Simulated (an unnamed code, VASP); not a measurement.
Two plane-wave programs on CdH2O2

File INCAR:

```
SYSTEM = CdH2O2
PREC     = Accurate       ! precision mode
ENCUT    = 520            ! plane-wave cutoff, eV
EDIFF    = 1E-6           ! SCF threshold, eV
ISMEAR   = 0              ! smearing method
SIGMA    = 0.05           ! smearing width, eV
LREAL    = .False.        ! projectors in reciprocal space
LASPH    = .True.         ! aspherical terms in the spheres
NELM     = 100            ! most SCF steps
ALGO     = Fast           ! electronic algorithm
ISIF     = 2              ! what is computed and relaxed
LWAVE    = .False.        ! write WAVECAR
LCHARG   = .False.        ! write CHGCAR
GGA      = PE             ! functional
IVDW     = 12             ! dispersion correction
NBANDS   = 21             ! bands
```

Contents of KPOINTS:

```
Automatic mesh
0
Gamma
  9 9 6
  0 0 0
```

File POSCAR:

```
CdH2O2
1.0
    3.3836937411      0.0000000000      0.0000000000
   -1.6918468705      3.1587048479      0.0000000000
    0.0000000000      0.0000000000      4.6429792900
Cd H O
1 2 2
Direct
    0.0000000000      0.0000000000      0.0000000000
    0.6666666667      0.3333333333      0.5509607200
    0.3333333333      0.6666666667      0.4490392800
    0.6666666667      0.3333333333      0.7593720000
    0.3333333333      0.6666666667      0.2406280000
```

Input for the unnamed code:

```yaml
crystal:
  lattice:
    - [3.3836937411, 0.0, 0.0]
    - [-1.6918468705, 3.1587048479, 0.0]
    - [0.0, 0.0, 4.64297929]
  atoms:
    - { symbol: Cd, position: [0.0, 0.0, 0.0] }
    - { symbol: H, position: [0.6666666667, 0.3333333333, 0.55096072] }
    - { symbol: H, position: [0.3333333333, 0.6666666667, 0.44903928] }
    - { symbol: O, position: [0.6666666667, 0.3333333333, 0.759372] }
    - { symbol: O, position: [0.3333333333, 0.6666666667, 0.240628] }
basis:
  ecutwfc: 420
kpoints:
  mp_grid: { grid: [9, 9, 6] }
hamiltonian:
  xc: pbe
  dispersion: d3bj
scf:
  occupations: { method: gaussian, width: 0.05 }
output:
  forces: true
  stress: true
  eigenvalues: true
```

Change from the starting cell: strain -0.0375 x Voigt [1, -1, 0, 0, 0, 0], atoms carried along.

Alike in both runs: task single point; functional PBE; dispersion D3(BJ); k mesh 9 × 9 × 6; occupations gaussian, width 0.05 eV; no spin polarisation.

|  | VASP | unnamed code |
| --- | --- | --- |
| version | VASP 6.6.1 | unnamed code |
| potentials or method | VASP PAW PBE potentials, release 64 (Cd, H, O) | scalar-relativistic, plane waves, PAW |
| plane-wave cutoff (eV) | 520 | 420 |
| valence electrons in the cell | 26 | 34 |

VASP gave:

```
gap on the k mesh at the Fermi level (eV)       : 1.64
least direct gap on the mesh (eV)               : 2.00
pressure (GPa)                                  : 2.4
largest component of the traceless stress (GPa) : 2.97
rms of the force components (eV/Å)              : 0.177
```

Task: Estimate the unnamed code's values.

Result: gap on the k mesh at the Fermi level (eV): 1.66; least direct gap on the mesh (eV): 2.01; pressure (GPa): 1.7; largest component of the traceless stress (GPa): 2.70; rms of the force components (eV/Å): 0.134.

Atom by atom the forces differ by 0.048 eV/Å (rms over components). The functional is the same, so the differences come from potentials, cutoffs and numerics. The two sets of potentials don't hold the same shells in valence.

Caveats: an odd mesh through Γ misses points on the zone boundary, where band edges often lie.
